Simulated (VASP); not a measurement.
# C3N4 (P-43m) in VASP: reference runs

Reference runs on C3N4: the cell as given and a disturbed copy.

All numbers are computed with VASP 6.6.1; they aren't measurements. Logs are shortened: lines on timing, memory, paths and dates and some standing lists are left out, and cuts for length are marked.

## 1. Starting point

It takes space group P-43m (No. 215, cubic). The conventional cell has a = 3.457 Å, b = 3.457 Å, c = 3.457 Å, α = 90.00°, β = 90.00°, γ = 90.00°. N (site symmetry 3m) is surrounded by 3 C at 1.49 Å. C (site symmetry -42m) has 4 N at 1.49 Å as nearest neighbours.

The cell comes from a database or a generator and needn't be the stable form of this composition.

## 2. Single point, PBE

INCAR

```
PREC = Accurate
ENCUT = 520
EDIFF = 1E-7
ISMEAR = -1
SIGMA = 0.05
LREAL = F
LASPH = T
NELM = 60
ALGO = Normal
ISIF = 2
LWAVE = F
LCHARG = F
GGA = PE
NBANDS = 25
```

KPOINTS

```
Automatic mesh
0
Gamma
  8 8 8
```

POSCAR

```
C3N4
1.0
    3.4567650000      0.0000000000      0.0000000000
    0.0000000000      3.4567650000      0.0000000000
    0.0000000000      0.0000000000      3.4567650000
N C
4 3
Direct
    0.7543130000      0.2456870000      0.2456870000
    0.2456870000      0.7543130000      0.2456870000
    0.7543130000      0.7543130000      0.7543130000
    0.2456870000      0.2456870000      0.7543130000
    0.0000000000      0.5000000000      0.0000000000
    0.5000000000      0.0000000000      0.0000000000
    0.0000000000      0.0000000000      0.5000000000
```

Potentials or basis: VASP PAW PBE potentials, release 64 (N, C).

Started as:

```
$ cat potpaw_PBE.64/N/POTCAR potpaw_PBE.64/C/POTCAR > POTCAR
$ mpirun -np 1 vasp_std > vasp.out
```

OUTCAR:

```text
PREC = Accurate
   ENCUT = 520
   EDIFF = 1E-7
   ISMEAR = -1
   LREAL = F
   LASPH = T
   NELM = 60
   ISIF = 2
   GGA = PE

 ion  position               nearest neighbor table
   1  0.754  0.246  0.246-   5 1.49   6 1.49   7 1.49
   2  0.246  0.754  0.246-   5 1.49   6 1.49   7 1.49
   3  0.754  0.754  0.754-   5 1.49   6 1.49   7 1.49
   4  0.246  0.246  0.754-   5 1.49   6 1.49   7 1.49
   5  0.000  0.500  0.000-   1 1.49   2 1.49   3 1.49   4 1.49
   6  0.500  0.000  0.000-   1 1.49   2 1.49   3 1.49   4 1.49
   7  0.000  0.000  0.500-   1 1.49   2 1.49   3 1.49   4 1.49

  LATTYP: Found a simple cubic cell.
 ALAT       =     3.4567650000

  Lattice vectors:

 A1 = (   3.4567650000,   0.0000000000,   0.0000000000)
 A2 = (   0.0000000000,   3.4567650000,   0.0000000000)
 A3 = (   0.0000000000,   0.0000000000,   3.4567650000)

Analysis of symmetry for initial positions (statically):
=====================================================================
 Subroutine PRICEL returns:
 Original cell was already a primitive cell.

 Routine SETGRP: Setting up the symmetry group for a
 simple cubic supercell.

 Subroutine GETGRP returns: Found 24 space group operations
 (whereof 24 operations were pure point group operations)
 out of a pool of 48 trial point group operations.

The static configuration has the point symmetry T_d .

Analysis of symmetry for dynamics (positions and initial velocities):
=====================================================================
 Subroutine PRICEL returns:
 Original cell was already a primitive cell.

 Routine SETGRP: Setting up the symmetry group for a
 simple cubic supercell.

 Subroutine GETGRP returns: Found 24 space group operations
 (whereof 24 operations were pure point group operations)
 out of a pool of 48 trial point group operations.

The dynamic configuration has the point symmetry T_d .

 Subroutine INISYM returns: Found 24 space group operations
 (whereof 24 operations are pure point group operations),
 and found     1 'primitive' translations

----------------------------------------------------------------------------------------

                                     Primitive cell

  volume of cell :      41.3057

  direct lattice vectors                    reciprocal lattice vectors
     3.456765000  0.000000000  0.000000000     0.289287817  0.000000000  0.000000000
     0.000000000  3.456765000  0.000000000     0.000000000  0.289287817  0.000000000
     0.000000000  0.000000000  3.456765000     0.000000000  0.000000000  0.289287817

  length of vectors
     3.456765000  3.456765000  3.456765000     0.289287817  0.289287817  0.289287817

  position of ions in fractional coordinates (direct lattice)
     0.754313000  0.245687000  0.245687000
     0.245687000  0.754313000  0.245687000
     0.754313000  0.754313000  0.754313000
     0.245687000  0.245687000  0.754313000
     0.000000000  0.500000000  0.000000000
     0.500000000  0.000000000  0.000000000
     0.000000000  0.000000000  0.500000000

  ion indices of the primitive-cell ions
   primitive index   ion index
                 1           1
                 2           2
                 3           3
                 4           4
                 5           5
                 6           6
                 7           7

----------------------------------------------------------------------------------------

 KPOINTS: Automatic mesh

Automatic generation of k-mesh.
 Grid dimensions read from file:
 generate k-points for:    8    8    8

 Generating k-lattice:

  Cartesian coordinates                     Fractional coordinates (reciprocal lattice)
     0.036160977  0.000000000  0.000000000     0.125000000  0.000000000  0.000000000
     0.000000000  0.036160977  0.000000000     0.000000000  0.125000000  0.000000000
     0.000000000  0.000000000  0.036160977     0.000000000  0.000000000  0.125000000

  Length of vectors
     0.036160977  0.036160977  0.036160977

  Shift w.r.t. Gamma in fractional coordinates (k-lattice)
     0.000000000  0.000000000  0.000000000

 Subroutine IBZKPT returns following result:
 ===========================================

 Found     35 irreducible k-points:

 Following reciprocal coordinates:
            Coordinates               Weight
  0.000000  0.000000  0.000000      1.000000
  0.125000  0.000000  0.000000      6.000000
  0.250000  0.000000  0.000000      6.000000
  0.375000  0.000000  0.000000      6.000000
  0.500000  0.000000  0.000000      3.000000
  0.125000  0.125000  0.000000     12.000000
[... 16 lines left out ...]
  0.375000  0.375000  0.125000     24.000000
  0.500000  0.375000  0.125000     24.000000
 [... further k-points ...]
   k-points           NKPTS =     35   k-points in BZ     NKDIM =     35   number of bands    NBANDS=     25
   number of dos      NEDOS =    301   number of ions     NIONS =      7
   total plane-waves  NPLWV =  21952
   dimension x,y,z NGX =    28 NGY =   28 NGZ =   28
   dimension x,y,z NGXF=    56 NGYF=   56 NGZF=   56
   ions per type =               4   3
   NGX,Y,Z   is equivalent  to a cutoff of  13.47, 13.47, 13.47 a.u.
   NGXF,Y,Z  is equivalent  to a cutoff of  26.93, 26.93, 26.93 a.u.
 SYSTEM =  unknown system
   PREC   = accura    normal or accurate (medium, high low for compatibility)
   ISTART =      0    job   : 0-new  1-cont  2-samecut
   ICHARG =      2    charge: 1-file 2-atom 10-const
   ISPIN  =      1    spin polarized calculation?
   LNONCOLLINEAR =      F non collinear calculations
   LSORBIT =      F    spin-orbit coupling
   LASPH  =      T    aspherical Exc in radial PAW
   ENCUT  =  520.0 eV  38.22 Ry    6.18 a.u.   6.43  6.43  6.43*2*pi/ulx,y,z
   NELM   =     60;   NELMIN=  2; NELMDL= -5     # of ELM steps
   EDIFF  = 0.1E-06   stopping-criterion for ELM
   LREAL  =      F    real-space projection
   EDIFFG = 0.1E-05   stopping-criterion for IOM
   NSW    =      0    number of steps for IOM
   IBRION =     -1    ionic relax: 0-MD 1-quasi-New 2-CG
   NFREE  =      0    steps in history (QN), initial steepest desc. (CG)
   ISIF   =      2    stress and relaxation
   ISYM   =      2    0-nonsym 1-usesym 2-fastsym
   POTIM  = 0.5000    time-step for ionic-motion
   TEBEG  =    0.0;   TEEND  =   0.0 temperature during run
   PSTRESS=    0.0 pullay stress
   NELECT =      32.0000    total number of electrons
   NUPDOWN=      -1.0000    fix difference up-down
   EMIN   =  10.00;   EMAX   =-10.00  energy-range for DOS
   EFERMI =   0.00;   METHOD = LEGACY
   ISMEAR =    -1;   SIGMA  =   0.05  broadening in eV -4-tet -1-fermi 0-gaus
   EFERMI_NEDOS =   21; number of points for ismear=-14 and -15
   IALGO  =     38    algorithm
   IMIX   =      4    mixing-type and parameters
     AMIX     =   0.40;   BMIX     =  1.00
     AMIX_MAG =   1.60;   BMIX_MAG =  1.00
  volume/ion in A,a.u.               =       5.90        39.82
  Fermi-wavevector in a.u.,A,eV,Ry     =   1.503563  2.841322 30.758715  2.260702
  Thomas-Fermi vector in A             =   2.614657
   LORBIT       =      0    0 simple, 1 ext, 2 COOP (PROOUT), +10 PAW based schemes
   GGA     = PE    functional components
   LHFCALC =     F    Hartree Fock is set to
   AEXX    =    0.0000 exact exchange contribution
   IVDW    =     0    specifies the selected vdW correction
   LEPSILON=     F    determine dielectric tensor
   LRPA    =     F    only Hartree local field effects (RPA)
 non-spin polarized calculation
  energy-cutoff  :      520.00
  volume of cell :       41.31
 maximum number of plane-waves:      1141
 NGX is ok and might be reduce to    28
   NGX = 13   NGY = 13   NGZ = 13

 number of electron      32.0000002 magnetization

 Free energy of the ion-electron system (eV)
  ---------------------------------------------------
  ext. energy  EPLUGINS =         0.00000000
  ---------------------------------------------------
  free energy    TOTEN  =       -56.11162373 eV

  energy without entropy =      -56.11162373  energy(sigma->0) =      -56.11162373

 E-fermi :  10.4427     XC(G=0): -13.1230

 val. band max:        9.3852618033   @ k =   0.0000   0.0000   0.0000
 cond. band min:      11.8809331890   @ k =   0.0000   0.0000   0.0000
 fundamental gap:      2.4956713857
 Fermi energy:        10.4427183061

 k-point     1 :       0.0000    0.0000    0.0000
  band No.  band energies     occupation
      1     -15.2704      2.00000
      2      -7.8085      2.00000
      3      -7.8085      2.00000
      4      -7.8085      2.00000
      5      -5.6930      2.00000
      6      -5.6930      2.00000
[... 17 lines left out ...]
     24      17.6329      0.00000
     25      17.6329      0.00000

 k-point     2 :       0.1250    0.0000    0.0000
  band No.  band energies     occupation
      1     -15.1367      2.00000
      2      -8.7255      2.00000
      3      -7.7568      2.00000
      4      -7.7568      2.00000
      5      -5.6136      2.00000
      6      -4.7716      2.00000
[... 17 lines left out ...]
     24      17.9303      0.00000
     25      17.9303      0.00000

 k-point     3 :       0.2500    0.0000    0.0000
  band No.  band energies     occupation
      1     -14.7472      2.00000
      2     -10.1428      2.00000
      3      -7.6260      2.00000
      4      -7.6260      2.00000
      5      -5.4026      2.00000
      6      -3.3277      2.00000
[... 17 lines left out ...]
     24      18.6250      0.00000
     25      18.6250      0.00000

 k-point     4 :       0.3750    0.0000    0.0000
  band No.  band energies     occupation
      1     -14.1634      2.00000
      2     -11.4075      2.00000
      3      -7.4849      2.00000
      4      -7.4849      2.00000
      5      -5.1537      2.00000
      6      -1.9235      2.00000
[... 17 lines left out ...]
     24      19.2438      0.00000
     25      19.2438      0.00000
[... 477 lines left out ...]
 k-point    22 :       0.5000    0.2500    0.1250
  band No.  band energies     occupation
      1     -13.0799      2.00000
      2     -11.5873      2.00000
      3      -9.2038      2.00000
      4      -8.0441      2.00000
      5      -4.2407      2.00000
      6      -2.8544      2.00000
[... 17 lines left out ...]
     24      19.4192      0.00000
     25      19.6781      0.00000

 k-point    23 :       0.3750    0.3750    0.1250
  band No.  band energies     occupation
      1     -12.9160      2.00000
      2     -10.7908      2.00000
      3     -10.2913      2.00000
      4      -8.2368      2.00000
      5      -4.0313      2.00000
      6      -2.9850      2.00000
[... 17 lines left out ...]
     24      19.2932      0.00000
     25      19.5847      0.00000

 k-point    24 :       0.5000    0.3750    0.1250
  band No.  band energies     occupation
      1     -12.4526      2.00000
      2     -11.2413      2.00000
      3     -10.3138      2.00000
      4      -8.3754      2.00000
      5      -3.9341      2.00000
      6      -3.0583      2.00000
[... 17 lines left out ...]
     24      19.2255      0.00000
     25      19.6430      0.00000

 [... further k-points ...]
[... 5 lines left out ...]
  --------------------------------------------------------------------------------------
  -------------------------------------------------------------------------------------
  Total       -0.0427400     -0.0427400     -0.0427400     -0.0000000      0.0000000     -0.0000000
  in kB       -1.6578122     -1.6578122     -1.6578122     -0.0000000      0.0000000     -0.0000000
  external PRESSURE =      -1.6578122 kB  Pullay stress =       0.0000000 kB

 VOLUME and BASIS-vectors are now :
 -----------------------------------------------------------------------------
  energy-cutoff  :      520.00
  volume of cell :       41.31
      direct lattice vectors                 reciprocal lattice vectors
     3.456765000  0.000000000  0.000000000     0.289287817  0.000000000  0.000000000
     0.000000000  3.456765000  0.000000000     0.000000000  0.289287817  0.000000000
     0.000000000  0.000000000  3.456765000     0.000000000  0.000000000  0.289287817

 POSITION                                       TOTAL-FORCE (eV/Angst)
 -----------------------------------------------------------------------------------
      2.60748      0.84928      0.84928         0.000676     -0.000676     -0.000676
      0.84928      2.60748      0.84928        -0.000676      0.000676     -0.000676
      2.60748      2.60748      2.60748         0.000676      0.000676      0.000676
      0.84928      0.84928      2.60748        -0.000676     -0.000676      0.000676
      0.00000      1.72838      0.00000        -0.000000     -0.000000      0.000000
      1.72838      0.00000      0.00000        -0.000000      0.000000      0.000000
      0.00000      0.00000      1.72838         0.000000      0.000000      0.000000
 -----------------------------------------------------------------------------------
    total drift:                               -0.000000     -0.000000     -0.000000

  FREE ENERGIE OF THE ION-ELECTRON SYSTEM (eV)
  ---------------------------------------------------
  free  energy   TOTEN  =       -56.1116237266 eV

  energy  without entropy=      -56.1116237266  energy(sigma->0) =      -56.11162373
```

It took 22 s on 1 thread of AMD EPYC 9R45 (Zen 5), shared host; peak memory 0.13 GiB.

What came out:

* Free energy: -56.1116 eV
* Pressure: -0.2 GPa
* Band gap on the k mesh: 2.50 eV, direct

## 3. Single point, PBE (atoms moved at random, drawn with an rms of 0.05 Å)

INCAR

```
PREC = Accurate
ENCUT = 520
EDIFF = 1E-7
ISMEAR = -1
SIGMA = 0.05
LREAL = False
LASPH = True
NELM = 100
ALGO = Normal
ISIF = 2
LWAVE = False
LCHARG = True
GGA = PE
LELF = True
LVHAR = True
NBANDS = 25
```

KPOINTS is that of step 2.

POSCAR

```
C3N4
1.0
    3.4567650000      0.0000000000      0.0000000000
    0.0000000000      3.4567650000      0.0000000000
    0.0000000000      0.0000000000      3.4567650000
N C
4 3
Direct
    0.7453560000      0.2309270000      0.2370910000
    0.2341270000      0.7568740000      0.2488100000
    0.7413730000      0.7447590000      0.7648460000
    0.2508060000      0.2607350000      0.7521970000
   -0.0006850000      0.4882400000     -0.0038380000
    0.5016500000     -0.0078600000     -0.0013670000
    0.0043060000     -0.0005100000      0.5044980000
```

Potentials or basis: VASP PAW PBE potentials, release 64 (N, C).

Started as:

```
$ cat potpaw_PBE.64/N/POTCAR potpaw_PBE.64/C/POTCAR > POTCAR
$ mpirun -np 1 vasp_std > vasp.out
```

Run time: 2.6 min. Hardware: 1 thread of AMD EPYC 9R45 (Zen 5), shared host; peak memory 0.27 GiB.

Results (log left out):

```
Free energy            : -55.8289 eV
Pressure               : 1.2 GPa
Largest force          : 2.525 eV/Å
Band gap on the k mesh : 2.15 eV, direct
```

Forces in eV/Å, atoms in the order of the input:
```
N    1.280  1.185  1.167
N    0.922 -0.456 -0.495
N    1.776  0.344 -1.762
N   -0.673 -2.182 -0.437
C   -1.150  1.206  1.215
C   -0.749  0.152  0.934
C   -1.406 -0.250 -0.623
```

Stress tensor (GPa, compression positive):
```
-1.00 -4.31  0.95
-4.31  0.39  3.01
 0.95  3.01  4.06
```

Levels at points of the mesh, in eV from the valence-band top:
```csv
k point,band 14,band 15,band 16,band 17,band 18,band 19
"(0.00, 0.00, 0.00)",-0.27,-0.12,0.00,2.15,2.40,2.58
"(0.50, 0.00, 0.00)",-3.83,-1.55,-1.45,3.02,5.67,7.69
"(0.00, 0.50, 0.00)",-3.85,-1.59,-1.40,2.98,5.61,7.72
"(0.00, 0.00, 0.50)",-3.88,-1.50,-1.41,2.86,5.27,7.80
"(0.50, 0.50, 0.00)",-4.38,-0.88,-0.78,5.32,5.77,7.42
"(0.00, 0.50, 0.50)",-4.44,-0.97,-0.81,5.45,5.97,7.50
"(0.50, 0.00, 0.50)",-4.42,-1.03,-0.73,5.43,5.65,7.92
"(0.50, 0.50, 0.50)",-0.44,-0.32,-0.26,5.16,5.29,5.48
```
